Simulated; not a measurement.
# Biaxial strain in MgSe (P6_3mc)

```
CELL_PARAMETERS angstrom
4.21946 0.00000 0.00000
-2.10973 3.65416 0.00000
0.00000 0.00000 6.78486
ATOMIC_POSITIONS crystal
Mg 0.66667 0.33333 0.49766
Mg 0.33333 0.66667 0.99766
Se 0.66667 0.33333 0.87734
Se 0.33333 0.66667 0.37734
```

This cell was relaxed by PAW under PBEsol. A film on a (0001) substrate is mimicked by stretching x and y by ε∥; the length along z and the atoms then relax by PAW (default files of the program, cutoff 420 eV, stress met within about 0.05 GPa). Stress and levels come from PBEsol, all-electron LAPW, with spin-orbit coupling; k mesh 6×6×4, fixed occupations, basis error target 0.5 meV/atom. Conduction levels are in eV over the valence top, at fixed fractional wave vectors; spin-orbit pairs are averaged.

```
ε∥ (%)  ε⊥ (%)  σ∥ (GPa, tension positive)      Γ  L (oblique)  M ⊥ z  A ∥ z  2nd valence level at Γ     3rd
  -2.0   1.970                       -1.56  2.460        3.753  4.052  4.106                  -0.095  -0.405
  -1.0   1.012                       -0.76  2.478        3.827  4.031  4.066                  -0.022  -0.406
  -0.5   0.499                       -0.38  2.463        3.839  3.996  4.026                  -0.022  -0.406
   0.0   0.000                       -0.01  2.420        3.826  3.937  3.962                  -0.066  -0.433
   0.5  -0.546                        0.34  2.374        3.808  3.872  3.897                  -0.114  -0.467
   1.0       ?                           ?      ?            ?      ?      ?                       ?       ?
   2.0  -2.234                        1.33  2.221        3.743  3.668  3.704                  -0.255  -0.581
```

The last two columns are counted from the highest valence level at Γ.

**Question.** How does the film contract along z, and how stiff is it in the plane?

**Answer.** Quadratic fits through the 6 rows shown have slopes dε⊥/dε∥ = -1.051 and dσ∥/dε∥ = 72.4 GPa at zero strain. Elasticity asks −2C13/C33 = -1.042 and C11 + C12 − 2C13²/C33 = 72.7 GPa, from PAW constants C11 = 68.8, C12 = 40.6, C13 = 35.3, C33 = 67.8 GPa. At the level of the σ∥ column the films keep up to 0.01 GPa along z against the unstrained cell, and the constants are scalar-relativistic PAW values, so part of the difference is the change of level.

**Question.** Fill the row at ε∥ = 1.0 %.

**Answer.** The fits give ε⊥ = -1.092 % and σ∥ = 0.69 GPa. Computed: ε⊥ (%) = -1.092, σ∥ (GPa, tension positive) = 0.68, Γ = 2.324, L (oblique) = 3.788, M ⊥ z = 3.806, A ∥ z = 3.831, 2nd valence level at Γ = -0.161, 3rd = -0.503. Another valence state can take the top inside this range (see the last two columns), which bends the levels.

**Question.** How fast does the least gap among these points move on each side of zero strain?

**Answer.** dE_g/dε∥ is -85 meV per % on the compressed side and -92 on the stretched side, so the gap rises under compression and falls under tension. The lowest conduction level stays at Γ.

Keep in mind: the structure is a database entry and needn't be the stable phase; the frozen-core PAW files of the relaxations were fitted under PBE, their cores solved anew for this functional; semilocal gaps are low, and the spacing of valleys can be off by tenths of an eV; levels are read at fixed fractional k, so an edge that moves off these points is missed.

Time and hardware: 15 timed runs behind this (inputs of 4 atoms) needed 13 s to 3.8 min of wall time each (median 3.2 min), on one thread of AMD EPYC 9R45 (Zen 5) or Arm Neoverse V2. For example: PBEsol relaxation (7 runs), 13 to 21 s each; PBEsol elastic-constant run, 3.8 min. Launch command: `dft run input.yaml --threads 1 --pin off --max-ram 3072MiB --backend cpu --events-out ev --progress --plain --runs-dir out`. Each time covers all that its run computed. The hosts were shared with other jobs. The program was a development build.
